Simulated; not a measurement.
# MnPt3 (P4/mmm): further runs

The runs below take MnPt3 through single point, with PBEsol.

Everything below comes from runs of the program. Logs are shortened: lines on timing, memory, paths and dates and some standing lists are left out, and cuts for length are marked.

**1. The cell of the first run**

It takes space group P4/mmm (No. 123, tetragonal). Conventional cell: a = 3.980 Å, b = 3.980 Å, c = 3.744 Å, α = 90.00°, β = 90.00°, γ = 90.00°. Around Pt (site symmetry 4/mmm) lie 8 Pt at 2.73 Å and 4 Mn at 2.81 Å. Pt (site symmetry mmm) is surrounded by 8 Pt at 2.73 to 2.81 Å and 4 Mn at 2.73 Å. Mn (site symmetry 4/mmm) is surrounded by 12 Pt at 2.73 to 2.81 Å.

**2. Single point, PBEsol, collinear spin, ferromagnetic start, 14.83 Å³/atom (strain_z_fixed_volume = -0.04)**

Contents of input.yaml:

```yaml
crystal:
  lattice:
    - [3.980420832, 0.0, 0.0]
    - [0.0, 3.980420832, 0.0]
    - [0.0, 0.0, 3.744]
  atoms:
    - { symbol: Pt, position: [0.5, 0.5, 0.0] }
    - { symbol: Pt, position: [0.5, 0.0, 0.5] }
    - { symbol: Pt, position: [0.0, 0.5, 0.5] }
    - { symbol: Mn, position: [0.0, 0.0, 0.0], spin: 4.0 }
kpoints:
  mp_grid: { grid: [7, 7, 7] }
scf:
  occupations: { method: fermi_dirac, width: 0.05 }
hamiltonian:
  xc: pbesol
  pseudopotentials: { kind: all_electron, lapw: { basis_error: 0.002 } }
magnetization:
  spin_polarized: true
output:
  forces: true
  stress: true
  eigenvalues: true
```

Potentials or basis: all-electron LAPW, scalar-relativistic.

Launch:

```console
dft run input.yaml --threads 4 --pin off --max-ram 12288MiB --backend cpu --events-out ev --progress --plain --runs-dir out
```

Standard output:

```text
Warning: RAYON_NUM_THREADS=4 ignored (pool sized by the plan → 4); use --threads N
LAPW: plane waves up to 8.255 Å⁻¹, error target 2.0e-3 eV per atom; small_component_spin mean_spin; Mn in spheres of 1.366 Å, 15 of its electrons in bands, Dirac shells []; Pt in spheres of 1.366 Å, 42 of its electrons in bands, Dirac shells [] (how accurate: hamiltonian.pseudopotentials.lapw.basis_error, Limitations)
Engine: dft, aarch64-unknown-linux-gnu
Pseudopotentials: kind: all_electron
Pseudopotential: Pt, LAPW, valence charge 42, lapw/all_electron/scalar/gaussian/Pt, Koelling and Harmon's equation, gaussian nucleus
Pseudopotential: Mn, LAPW, valence charge 15, lapw/all_electron/scalar/gaussian/Mn, Koelling and Harmon's equation, gaussian nucleus
Functional definition: PBEsol
  exchange = pbesol_x
  correlation = pbesol_c
Crystal: 4 atoms, lattice volume = 59.319 Å³
Basis set: ecut = 259.6396367991537 eV, 577 PW (Γ), exchange–correlation at level 2
Bands: 87, of which v1, the nominal top of the filled ones, is band 71 counted from 1 (70 counted from 0)
Symmetry: 16 space group operations
Space group: P4/mmm (ITA 123), of the structure as read, at distance tolerance 3.9e-5 Å
Magnetic group: BNS 123.339 (UNI 999), of the structure as read, at distance tolerance 3.9e-5 Å
k-points: 40 of 343
Non-local potential: Pt, projectors of the file, none
Non-local potential: Mn, projectors of the file, none
Initial density: superposition of atomic densities (chi_scale 0.1, normalization cell, long waves kept (reshape's long-wave potential 0.00 eV rms))
Starting moments: Σ|m| = 4 μB on 1 of 4 sites
Initial wavefunctions: plane waves of lowest kinetic energy (no species holds an atomic orbital)
Functional: x = pbesol(κ = 0.804, μ = 0.12345679012345678), c = pbesol(β = 0.046)
iter 1 solved again at ethr=2.29e-3 eV; its pass at ethr=1.00e-1 eV (dr2=3.22e0 eV) is discarded
SCF iter   1: F=—  HF=-1533955.833623 eV  |F-HF|=—  |Δ(HF+E_count)|=         —  Δρ=3.35e-2 (↑2.19e-2 ↓3.35e-2)  dr2=3.22e0  dr2_m=2.01e-2  M=4.145 μB ∫|m|=4.226 μB  β_m=0.30  ethr=2.29e-3  ⟨swp⟩=2.0  Hψ=43044  notcnv=0
Mixer restart at iter 1: flushing history
preconditioner: auto → Kerker (q_TF=auto, 3.152 Å⁻¹)  [metal: Δε(μ)=0.009 eV  Ē_g=12.312 eV  σ=0.050 eV  W_gap=0.05  n_scr=26 (ndim 8)  ℏωp=29.3 eV  f_vac=0.000  D(μ)=2.62/eV (n_scr^D=26)]
spin=Collinear: Kerker preconditioning applied to the charge; magnetization (m = ρ↑ − ρ↓) channel mixes plain (no charge-response kernel on spin).
iter 2 solved again at ethr=1.02e-4 eV; its pass at ethr=2.28e-3 eV (dr2=1.44e-1 eV) is discarded
SCF iter   2: F=—  HF=-1533953.913801 eV  |F-HF|=—  |Δ(HF+E_count)|=    1.92e0  Δρ=9.56e-3 (↑6.45e-3 ↓9.56e-3)  dr2=1.44e-1  dr2_m=1.83e-3  M=4.080 μB ∫|m|=4.220 μB  β_m=0.31  ethr=1.02e-4  ⟨swp⟩=2.0  Hψ=34529  notcnv=0
SCF iter   3: F=—  HF=-1533953.771495 eV  |F-HF|=—  |Δ(HF+E_count)|=         —  Δρ=7.60e-3 (↑5.43e-3 ↓7.60e-3)  dr2=1.48e-1  dr2_m=1.79e-3  M=4.124 μB ∫|m|=4.285 μB  β_m=0.38  ethr=1.02e-4  ⟨swp⟩=2.0  Hψ=20425  notcnv=0
the basis was enlarged: its passes take 1.8 MiB over the memory plan, 4 of 4 planned eigensolver slots
SCF iter   4: F=—  HF=-1533953.724119 eV  |F-HF|=—  |Δ(HF+E_count)|=   4.74e-2  Δρ=4.31e-3 (↑3.06e-3 ↓4.31e-3)  dr2=5.12e-2  dr2_m=6.49e-4  M=4.135 μB ∫|m|=4.321 μB  β_m=0.53  ethr=1.02e-4  ⟨swp⟩=2.0  Hψ=19071  notcnv=0
SCF iter   5: F=—  HF=-1533953.720098 eV  |F-HF|=—  |Δ(HF+E_count)|=   4.02e-3  Δρ=2.30e-3 (↑1.74e-3 ↓2.30e-3)  dr2=1.77e-2  dr2_m=1.07e-4  M=4.160 μB ∫|m|=4.367 μB  β_m=0.49  ethr=3.63e-5  ⟨swp⟩=2.0  Hψ=20157  notcnv=0
SCF iter   6: F=—  HF=-1533953.716878 eV  |F-HF|=—  |Δ(HF+E_count)|=   3.22e-3  Δρ=1.42e-3 (↑1.17e-3 ↓1.42e-3)  dr2=8.42e-3  dr2_m=5.16e-5  M=4.172 μB ∫|m|=4.384 μB  β_m=0.52  ethr=1.26e-5  ⟨swp⟩=2.0  Hψ=19373  notcnv=0
SCF iter   7: F=—  HF=-1533953.716208 eV  |F-HF|=—  |Δ(HF+E_count)|=   6.70e-4  Δρ=7.77e-4 (↑6.13e-4 ↓7.77e-4)  dr2=2.57e-3  dr2_m=1.50e-5  M=4.185 μB ∫|m|=4.400 μB  β_m=0.57  ethr=5.97e-6  ⟨swp⟩=2.0  Hψ=19836  notcnv=0
SCF iter   8: F=—  HF=-1533953.715855 eV  |F-HF|=—  |Δ(HF+E_count)|=   3.53e-4  Δρ=2.75e-4 (↑2.66e-4 ↓2.75e-4)  dr2=4.25e-4  dr2_m=1.13e-6  M=4.193 μB ∫|m|=4.410 μB  β_m=0.75  ethr=1.83e-6  ⟨swp⟩=2.0  Hψ=20147  notcnv=0
SCF iter   9: F=—  HF=-1533953.715799 eV  |F-HF|=—  |Δ(HF+E_count)|=   5.58e-5  Δρ=9.42e-5 (↑9.42e-5 ↓6.22e-5)  dr2=3.33e-5  dr2_m=6.93e-7  M=4.192 μB ∫|m|=4.407 μB  β_m=0.87  ethr=3.01e-7  ⟨swp⟩=2.0  Hψ=20147  notcnv=0
SCF iter  10: F=—  HF=-1533953.715794 eV  |F-HF|=—  |Δ(HF+E_count)|=   4.77e-6  Δρ=3.96e-5 (↑2.23e-5 ↓3.96e-5)  dr2=1.53e-6  dr2_m=2.15e-7  M=4.190 μB ∫|m|=4.405 μB  β_m=0.94  ethr=2.36e-8  ⟨swp⟩=2.0  Hψ=20147  notcnv=0
SCF iter  11: F=—  HF=-1533953.715792 eV  |F-HF|=—  |Δ(HF+E_count)|=   2.19e-6  Δρ=1.43e-5 (↑1.43e-5 ↓7.01e-6)  dr2=5.79e-7  dr2_m=1.12e-8  M=4.190 μB ∫|m|=4.405 μB  β_m=0.77  ethr=1.08e-9  ⟨swp⟩=2.0  Hψ=20147  notcnv=0
SCF iter  12: F=—  HF=-1533953.715792 eV  |F-HF|=—  |Δ(HF+E_count)|=   3.17e-7  Δρ=7.54e-6 (↑6.20e-6 ↓7.54e-6)  dr2=1.67e-7  dr2_m=1.78e-9  M=4.189 μB ∫|m|=4.404 μB  β_m=0.63  ethr=4.11e-10  ⟨swp⟩=2.0  Hψ=20147  notcnv=0
SCF iter  13: F=—  HF=-1533953.715792 eV  |F-HF|=—  |Δ(HF+E_count)|=   1.54e-7  Δρ=3.71e-6 (↑3.00e-6 ↓3.71e-6)  dr2=3.39e-8  dr2_m=3.93e-10  M=4.189 μB ∫|m|=4.404 μB  β_m=0.80  ethr=1.18e-10  ⟨swp⟩=2.0  Hψ=20147  notcnv=0
SCF iter  14: F=—  HF=-1533953.715792 eV  |F-HF|=—  |Δ(HF+E_count)|=   2.89e-8  Δρ=1.41e-6 (↑1.25e-6 ↓1.41e-6)  dr2=4.62e-9  dr2_m=2.69e-11  M=4.189 μB ∫|m|=4.404 μB  β_m=0.68  ethr=2.41e-11  ⟨swp⟩=2.0  Hψ=20147  notcnv=0
SCF iter  15: F=-1533953.715792 eV  HF=-1533953.715792 eV  |F-HF|=1.16e-9  |Δ(HF+E_count)|=   3.73e-9  Δρ=6.67e-7 (↑6.67e-7 ↓6.52e-7)  dr2=1.52e-9  dr2_m=6.57e-13  M=4.189 μB ∫|m|=4.404 μB  ethr=1.57e-11 (applied; sched 3.27e-12)  ⟨swp⟩=2.0  Hψ=20147  notcnv=0
SCF 1 converged in 15 iterations: F = -1533953.715792 eV  dr2 = 1.52e-9
SCF converged after 15 iterations
Magnetization: 4.1893 μB (72.5946 up, 68.4054 down)
Absolute magnetization: 4.4044 μB (∫|ρ↑−ρ↓|)
Spin contamination: 0.2213 ħ² per cell (⟨S²⟩ above its minimum at these occupations)
Per-site moments (μB) at R_I (Å): [(0.09786424549450601, 1.3661370060750624), (0.15852159984187608, 1.3661370060750624), (0.15852159984187608, 1.3661370060750624), (3.7961594132693275, 1.3661370060750624)]
Free energy (F): -1533953.715792 eV
Harris-Foulkes:  -1533953.715792 eV  (|F-HF|=1.16e-9)
Internal energy: -1533953.692339 eV  (E = F + TS)
E sigma→0 (E₀):  -1533953.704066 eV
Entropy (-TS):   -0.023452 eV (-5.863 meV/atom)
Fermi energy:    25.544645 eV
--- Per-component energies (eV) ---
  E_band       = -10413.675437
  E_kinetic    = 1737925.543060
  E_xc         = -30054.728451
  E_electrostatic = -3241824.506949  (all electrons and nuclei)
  E_smearing   = -0.023452  (= −TS)
  E_closure    = 0.000000  (closes the sum)
  E_atoms      = -1533921.506253  (free atoms, spherical and without spin; not in F)
  Σ components = -1533953.715792   (vs F -1533953.715792, Δ=0.00e0)
  Basis errors (estimates in eV, not in F): energy 4.2e-4 per atom: plane waves 3.4e-4 (1.7e-4 summed), levels above the bands 6.7e-155, relativity 1.1e-7, radial functions 8.1e-5, core shells 1.7e-7; eigenvalues (radial functions only) 3.7e-6; not estimated: angular momenta, meshes, grids; target (lapw.basis_error) 2.0e-3; muffin-tin radii Mn 1.366 Å, Pt 1.366 Å
--- Forces (eV/Å), atoms counted from 1 ---
  atom   1  Pt     0.00000000     0.00000000     0.00000000
  atom   2  Pt    -0.00000000     0.00000000     0.00000000
  atom   3  Pt     0.00000000     0.00000000     0.00000000
  atom   4  Mn    -0.00000000     0.00000000     0.00000000
  max |Σ_I F_I| component: 3.94e-31 eV/Å
--- Stress (GPa, compression-positive) ---
       -7.042758       0.000000       0.000000
        0.000000      -7.042758       0.000000
        0.000000       0.000000       0.348688
  P = ⅓ Tr σ = -4.5789 GPa (-45.789 kbar)
--- Band table (eV; the first three rows and the last of 80) ---
  k-point 0 ↑: bands = ["-277.5572", "-277.5572", "-277.5508", "-277.5508", "-277.5386", "-277.5386", "-277.5199", "-277.5149", "-277.5149", "-277.5100", "-277.5100", "-277.5035", "-277.4929", "-277.4929", "-277.4840", "-72.9962", "-72.9669", "-72.9519", "-55.1903", "-41.5127", "-41.5058", "-41.5058", "-41.5024", "-41.5006", "-41.4998", "-41.4826", "-41.4820", "-41.4719", "-41.4719", "-41.4684", "-41.4684", "-41.4551", "-41.4551", "-41.4543", "-41.4537", "-41.4532", "-41.4532", "-41.4511", "-41.4511", "-41.4472", "-27.3596", "-27.3596", "-27.3462", "-27.1264", "-27.1136", "-27.1136", "-27.0130", "-27.0130", "-27.0005", "-24.0531", "-24.0531", "-24.0402", "15.6978", "18.5325", "19.0746", "19.2034", "19.3403", "19.3810", "19.3810", "22.0251", "22.0251", "22.5616", "23.6086", "24.2113", "25.1079", "25.1471", "25.1856", "25.4362", "25.4362", "25.6201", "25.7784", "26.2642", "26.2642", "26.8421", "26.8421", "28.0631", "33.2863", "34.1743", "36.0002", "36.0632", "36.0632", "37.0627", "37.4941", "37.4941", "38.2407", "41.0213", "44.1442"]
  k-point 1 ↑: bands = ["-277.5572", "-277.5572", "-277.5508", "-277.5508", "-277.5386", "-277.5386", "-277.5199", "-277.5149", "-277.5149", "-277.5100", "-277.5100", "-277.5035", "-277.4929", "-277.4929", "-277.4840", "-72.9945", "-72.9669", "-72.9535", "-55.1903", "-41.5127", "-41.5058", "-41.5058", "-41.5023", "-41.5006", "-41.4999", "-41.4826", "-41.4820", "-41.4719", "-41.4719", "-41.4685", "-41.4685", "-41.4551", "-41.4551", "-41.4543", "-41.4537", "-41.4532", "-41.4532", "-41.4511", "-41.4511", "-41.4473", "-27.3474", "-27.3474", "-27.3302", "-27.1276", "-27.1146", "-27.1146", "-27.0239", "-27.0239", "-27.0187", "-24.0539", "-24.0539", "-24.0419", "15.9853", "18.7265", "19.2983", "19.3097", "19.4550", "19.5289", "19.5289", "22.1272", "22.1272", "22.3779", "23.6802", "24.0735", "24.5547", "24.5547", "24.9652", "25.0055", "25.1434", "25.4175", "25.4354", "25.4354", "25.7796", "26.8191", "28.4086", "28.4086", "33.1311", "33.9144", "36.5246", "36.5246", "37.1169", "37.3444", "37.3444", "37.3918", "37.3985", "41.3182", "44.0865"]
  k-point 2 ↑: bands = ["-277.5572", "-277.5572", "-277.5508", "-277.5508", "-277.5386", "-277.5386", "-277.5199", "-277.5149", "-277.5149", "-277.5100", "-277.5100", "-277.5035", "-277.4929", "-277.4929", "-277.4840", "-72.9901", "-72.9669", "-72.9578", "-55.1902", "-41.5127", "-41.5058", "-41.5058", "-41.5020", "-41.5006", "-41.5002", "-41.4826", "-41.4821", "-41.4719", "-41.4719", "-41.4685", "-41.4685", "-41.4551", "-41.4551", "-41.4543", "-41.4538", "-41.4531", "-41.4531", "-41.4512", "-41.4512", "-41.4473", "-27.3158", "-27.3158", "-27.2847", "-27.1303", "-27.1200", "-27.1200", "-27.0690", "-27.0498", "-27.0498", "-24.0554", "-24.0554", "-24.0458", "16.7986", "19.1987", "19.5069", "19.7764", "19.9441", "19.9668", "19.9668", "21.9048", "22.3938", "22.3938", "23.1663", "23.1663", "23.6847", "23.8817", "24.3953", "24.5939", "24.6395", "24.6395", "24.6977", "24.9681", "25.1367", "25.7824", "30.3985", "30.3985", "32.7599", "33.1696", "35.9465", "35.9465", "36.1869", "37.1640", "38.6159", "38.6159", "40.4504", "42.0431", "43.7090"]
  k-point 39 ↓: bands = ["-277.5408", "-277.5408", "-277.5390", "-277.5390", "-277.5184", "-277.5184", "-277.5049", "-277.4938", "-277.4938", "-277.4935", "-277.4935", "-277.4915", "-277.4812", "-277.4812", "-277.4757", "-72.8845", "-72.8650", "-72.8642", "-51.1628", "-41.4919", "-41.4825", "-41.4758", "-41.4740", "-41.4739", "-41.4739", "-41.4619", "-41.4619", "-41.4552", "-41.4552", "-41.4439", "-41.4418", "-41.4353", "-41.4337", "-41.4330", "-41.4316", "-41.4316", "-41.4265", "-41.4263", "-41.4263", "-41.4258", "-27.3640", "-27.1851", "-27.1848", "-27.1140", "-26.9731", "-26.9275", "-26.8902", "-26.8783", "-26.8783", "-20.1070", "-20.1015", "-20.1013", "18.8226", "19.0112", "19.0513", "19.1658", "21.4143", "21.8063", "21.9786", "22.4917", "22.7912", "22.9390", "23.1710", "23.6745", "24.2547", "24.4076", "24.4600", "25.1296", "25.7717", "26.3719", "26.4828", "27.3849", "27.4795", "27.8943", "27.9126", "28.0664", "31.5678", "31.5787", "32.2358", "34.1316", "40.4324", "40.5573", "40.5653", "40.6754", "43.6260", "43.7472", "44.1312"]
```

Run time: 52 s. Hardware: 4 threads of Arm Neoverse V1, shared host; peak memory 1.2 GiB.

Results:

```yaml
Free_energy: -1533953.7158 eV
Pressure: -4.6 GPa
Band_gap_on_the_k_mesh: none (metal or under the smearing width)
Net_moment: 4.19 μB per cell
Absolute_moment: 4.40 μB per cell
Site_moments: Pt +0.10, +0.16; Mn +3.80 μB
```

**3. Single point, PBEsol, collinear spin, ferromagnetic start, 14.83 Å³/atom (strain_z_fixed_volume = -0.02)**

Changes to input.yaml since step 2:

```diff
@@ -2,5 +2,5 @@
   lattice:
-    - [3.980420832, 0.0, 0.0]
-    - [0.0, 3.980420832, 0.0]
-    - [0.0, 0.0, 3.744]
+    - [3.9395949238, 0.0, 0.0]
+    - [0.0, 3.9395949238, 0.0]
+    - [0.0, 0.0, 3.822]
   atoms:
```

Potentials or basis: all-electron LAPW, scalar-relativistic.

Launch:

```console
dft run input.yaml --threads 4 --pin off --max-ram 12288MiB --backend cpu --events-out ev --progress --plain --runs-dir out
```

Run time: 49 s. Hardware: 4 threads of Arm Neoverse V1, shared host; peak memory 1.2 GiB.

It converged, with:

| Quantity | Value |
| --- | --- |
| Free energy | -1533953.7595 eV |
| Pressure | -4.8 GPa |
| Band gap on the k mesh | none (metal or under the smearing width) |
| Net moment | 4.20 μB per cell |
| Absolute moment | 4.42 μB per cell |
| Site moments | Pt +0.12, +0.15; Mn +3.80 μB |
